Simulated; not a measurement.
Input of a run:

Contents of input.yaml:

```yaml
crystal:
  lattice:
    - [6.40523845, 0.0, 0.0]
    - [0.0, 6.40523845, 0.0]
    - [0.0, 0.0, 4.18432545]
  atoms:
    - { symbol: Ca, position: [0.0, 0.0, 0.0] }
    - { symbol: Ca, position: [0.5, 0.5, 0.5] }
    - { symbol: Cl, position: [0.19679613, 0.80320387, 0.5] }
    - { symbol: Cl, position: [0.30320387, 0.30320387, 0.0] }
    - { symbol: Cl, position: [0.80320387, 0.19679613, 0.5] }
    - { symbol: Cl, position: [0.69679613, 0.69679613, 0.0] }
kpoints:
  mp_grid: { grid: [4, 4, 7] }
scf:
  occupations: { method: fermi_dirac, width: 0.05 }
hamiltonian:
  xc: pbe
  pseudopotentials: { kind: all_electron, lapw: { basis_error: 0.002 } }
output: {}
phonons:
  method: fd
  supercell: [1, 1, 1]
```

Potentials or basis: all-electron LAPW, scalar-relativistic.

Run with:

```sh
$ dft run input.yaml --threads 4 --pin off --max-ram 12288MiB --backend cpu --events-out ev --progress --plain --runs-dir out
```

**Question.** Estimate the highest phonon frequency at Γ, LO-TO splitting left out.

**Answer.** 247 cm⁻¹.

**Question.** What does it give for the band gap on the k mesh?

**Answer.** 5.34 eV, direct.

Phonon frequencies in cm⁻¹ (negative: imaginary):
```
              q point                                                     frequencies
(0.000, 0.000, 0.000)  -12 0 0 0 75 83 83 104 150 150 201 208 208 209 214 231 231 247
```

Caveat: some modes are imaginary; an odd mesh through Γ misses points on the zone boundary, where band edges often lie.

The PBE phonon run behind this needed 78 s of wall time on 4 threads of Intel Xeon Platinum 8259CL (Skylake/Cascade Lake), with a peak memory of 0.8 GiB. The host was shared, so the time is rough. The program was a development build.
